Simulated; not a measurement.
# Ni3Ge at several levels of theory

One geometry, relaxed with PBE, and single points on it; plane waves with PAW potentials, scalar-relativistic unless the row names spin-orbit coupling. Collinear spin, which adds to the cost, in r2SCAN; no spin polarisation in PBE, LDA. Meshes are on the primitive cell of 4 atoms. Gaps are the least over mesh and band path; pressure is positive in compression. Smearing is Gaussian, 0.10 eV.

```xyz
4
Lattice="3.5779 0.0000 0.0000 0.0000 3.5779 0.0000 0.0000 0.0000 3.5779" Properties=species:S:1:pos:R:3 pbc="T T T"
Ni    1.7890    0.0000    1.7890
Ni    0.0000    1.7890    1.7890
Ni    1.7890    1.7890    0.0000
Ge    0.0000    0.0000    0.0000
```

```json
{"level": "PBE", "cutoff (eV)": "420", "k mesh": "12×12×12", "gap (eV)": "0", "pressure (GPa)": "0.0", "largest moment (μB)": "0.00", "rough cost with bands (core-min)": "1.3"}
```

Task: What do r2SCAN, LDA give on the same cell?

Result:
```tsv
level	cutoff (eV)	k mesh	gap (eV)	pressure (GPa)	largest moment (μB)	rough cost with bands (core-min)
r2SCAN	500	12×12×12	0	-7.5	0.05	5
LDA	420	12×12×12	0	-15.0	0.00	1.8
```

The state reached may not be the lowest one.

Hardware for the timed runs behind this: one thread of Intel Xeon Platinum 8175M (Skylake/Cascade Lake). The hosts were shared with other jobs. The program was a development build.
